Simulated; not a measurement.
A run of the program is set up as follows.

Contents of input.yaml:

```yaml
crystal:
  lattice:
    - [3.8414080139, 0.0, 0.0]
    - [0.0, 3.86271575, 0.0]
    - [-1.8189421445, 0.0, 6.5289594201]
  atoms:
    - { symbol: Ta, position: [0.35046927, 0.0, 0.20868547] }
    - { symbol: Ta, position: [0.64953073, 0.0, 0.79131453] }
    - { symbol: O, position: [0.5, 0.0, 0.5] }
    - { symbol: O, position: [0.81023943, 0.0, 0.12937875] }
    - { symbol: O, position: [0.18976057, 0.0, 0.87062125] }
    - { symbol: O, position: [0.3378757, 0.5, 0.20167071] }
    - { symbol: O, position: [0.6621243, 0.5, 0.79832929] }
hamiltonian:
  xc: pbe
  pseudopotentials: { kind: paw }
kpoints:
  mp_grid: { grid: [7, 7, 4] }
scf:
  occupations: { method: gaussian, width: 0.015 }
output:
  forces: true
  stress: true
  eigenvalues: true
  write_density: true
  write_potential: true
  elf: true
  volumetric_format: npy
```

Potentials or basis: built-in PAW.

Command:

```bash
$ dft run input.yaml --threads 4 --pin off --max-ram 11264MiB --backend cpu --events-out ev --progress --plain --runs-dir out
```

Q: Predict the band gap on the k mesh.

A: 2.33 eV, indirect (least direct gap 2.92 eV).

Q: Estimate the largest force.

A: 0.069 eV/Å.

Forces in eV/Å, atoms in the order of the input:
```
Ta   0.021  0.000 -0.023
Ta  -0.021  0.000  0.023
O    0.000  0.000  0.000
O    0.006  0.000  0.069
O   -0.006  0.000 -0.069
O    0.006  0.000  0.031
O   -0.006  0.000 -0.031
```

Caveat: odd divisions of the mesh miss points on the zone boundary, where band edges often lie, so the gap on the mesh can be too wide; spin-orbit coupling is left out, which moves the levels of the heavy elements. PBE gaps usually lie below the measured ones, often by a third to a half.

A run of the PBE single point behind this (7 atoms in its input) took 3.9 s on 4 threads of Arm Neoverse V1, with a peak memory of 0.48 GiB. The host was shared, and the program was a development build.
